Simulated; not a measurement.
## What DFT gives for ScCuO2

```xyz
8
Lattice="3.1856 0.0000 0.0000 -1.5929 2.7589 0.0000 0.0000 0.0000 11.2995" Properties=species:S:1:pos:R:3 pbc="T T T"
Cu   -0.0002    1.8394    2.8249
Cu    1.5926    0.9195    8.4746
Sc    0.0000    0.0000    0.0000
Sc    0.0000    0.0000    5.6498
O    -0.0002    1.8394    1.0105
O     1.5926    0.9195    6.6603
O    -0.0002    1.8394    4.6392
O     1.5928    0.9198   10.2890
```

Level: r2SCAN, no spin polarisation; 500 eV; 9×9×3 Γ-centred mesh; fermi-dirac occupations (width 0.1 eV); the program, fixed geometry.

(1) Which element gives electrons and which takes them?

(2) Which orbitals make up the band edges?

(3) What is the band gap?

(4) Which atom feels the largest force, and which way?

Origin: a database entry at a rescaled volume.

## Answers

(1) Bader charges in e: Sc +2.09, Cu +0.58, O -1.34. In the mean Sc gives up most and O takes most.

(2) Within 0.7 eV of the edges, the states project mainly on Cu d (71 %) and O p (16 %) below the gap and on Sc d (48 %) and Cu s (15 %) above it.

(3) The gap is 2.58 eV, direct at the points sampled.

(4) The largest is on O6 (and as large on other atoms): 0.14 eV/Å, components (0.00, 0.00, 0.14). It makes 0° with the line to a nearest neighbour, Cu2 at 1.81 Å, pointing towards it.

Run time: the run behind this (8 atoms in its input) took 82 s (wall time) on one thread (processor not recorded). The program was a development build.
